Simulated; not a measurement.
# Notes on PbIF

```yaml
crystal:
  lattice:
    - [4.28723, 0.00000, 0.00000]
    - [0.00000, 4.28723, 0.00000]
    - [0.00000, 0.00000, 8.90349]
  atoms:
    - { symbol: Pb, position: [0.25000, 0.25000, 0.16392] }
    - { symbol: Pb, position: [0.75000, 0.75000, 0.83608] }
    - { symbol: I, position: [0.25000, 0.25000, 0.66297] }
    - { symbol: I, position: [0.75000, 0.75000, 0.33703] }
    - { symbol: F, position: [0.75000, 0.25000, 0.00000] }
    - { symbol: F, position: [0.25000, 0.75000, 0.00000] }
```

Level: PBE, no spin polarisation; 420 eV; 6×6×3 Γ-centred mesh; fermi-dirac occupations (width 0.1 eV); the program, fixed geometry.

Q: Metal or insulator? Give the gap.

A: The gap is 1.80 eV, direct at the points sampled. A semilocal functional usually gives too small a gap.

Q: Is it stable against the elements?

A: -1.49 eV an atom against the elements' usual phases (free molecules for gases, crystals otherwise, with no correction for O₂ or N₂), so it is bound against them; other compounds may still compete. Relaxing would lower it.

Q: Describe some of the short contacts.

A: Pb–F at 2.59 Å: least valence density 0.22 e/Å³ and ELF 0.11 there, a closed-shell (ionic or weak) contact. F–F at 3.03 Å: least valence density 0.06 e/Å³ and ELF 0.02 there, a closed-shell (ionic or weak) contact. I–Pb at 3.40 Å: least valence density 0.14 e/Å³ and ELF 0.20 there. Both are smooth PAW fields, read partly inside the augmentation spheres.

Q: Which orbitals make up the band edges?

A: Within 0.7 eV of the edges, the states project mainly on I p (87 %) below the gap and on Pb p (80 %) above it.

Origin: a database entry at a rescaled volume. Caveats: no spin-orbit coupling, which can shift this gap by tenths of an eV.

Time and hardware: the run behind this (6 atoms in its input) took 27 s (wall time) on one thread (processor not recorded). The program was a development build.
